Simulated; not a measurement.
Relaxed (001) slab cut from TiAl (space group P4/mmm (No. 123)); the slab's formula is Ti3Al2, its outer planes Ti (top) and Ti (bottom):

```yaml
crystal:
  lattice:
    - [2.82209, 0.00000, 0.00000]
    - [0.00000, 2.82209, 0.00000]
    - [0.00000, 0.00000, 23.15353]
  atoms:
    - { symbol: Ti, position: [0.00000, 0.00000, 0.32797] }
    - { symbol: Al, position: [0.50000, 0.50000, 0.41192] }
    - { symbol: Ti, position: [0.00000, 0.00000, 0.50000] }
    - { symbol: Al, position: [0.50000, 0.50000, 0.58808] }
    - { symbol: Ti, position: [0.00000, 0.00000, 0.67203] }
```

Method: DFT PBE, scalar-relativistic, plane waves, PAW. Plane waves to 420 eV, a k mesh through Γ of 12×12×1 on the computed 5-atom cell and Gaussian smearing (0.10 eV); no spin polarisation. The cell repeats along c with a dipole correction in the vacuum.

The potential is the smooth part; its values at the atoms depend on the PAW datasets.

**Question.** How does the plane-averaged electrostatic potential energy of an electron run along c, counted from the Fermi level?

**Answer.** (z (Å), V (eV)): (2.60, 4.47), (2.89, 4.47), (3.18, 4.47), (3.47, 4.46), (3.76, 4.46), (4.05, 4.44), (4.34, 4.42), (4.63, 4.38), (4.92, 4.30), (5.21, 4.16), (5.50, 3.90), (5.79, 3.44), (6.08, 2.62), (6.37, 1.23), (6.66, -1.24), (6.95, -5.73), (7.24, -9.82), (7.52, -11.64), (7.81, -10.88), (8.10, -7.80), (8.39, -3.90), (8.68, -2.89), (8.97, -4.73), (9.26, -5.57), (9.55, -5.67), (9.84, -5.55), (10.13, -4.46), (10.42, -2.37), (10.71, -2.91), (11.00, -6.74), (11.29, -10.23), (11.58, -11.48), (11.87, -10.23), (12.16, -6.74), (12.45, -2.91), (12.73, -2.37), (13.02, -4.46), (13.31, -5.55), (13.60, -5.67), (13.89, -5.57), (14.18, -4.73), (14.47, -2.89), (14.76, -3.90), (15.05, -7.80), (15.34, -10.88), (15.63, -11.64), (15.92, -9.82), (16.21, -5.73), (16.50, -1.24), (16.79, 1.23), (17.08, 2.62), (17.37, 3.44), (17.65, 3.90), (17.94, 4.16), (18.23, 4.30), (18.52, 4.38), (18.81, 4.42), (19.10, 4.45), (19.39, 4.46), (19.68, 4.46), (19.97, 4.47), (20.26, 4.47), (20.55, 4.47)

The vacuum level lies 4.47 eV above the Fermi level.

Cost: 1 run of about 1.6 core-minutes, on Intel Xeon Platinum 8259CL (Skylake/Cascade Lake) (shared hosts).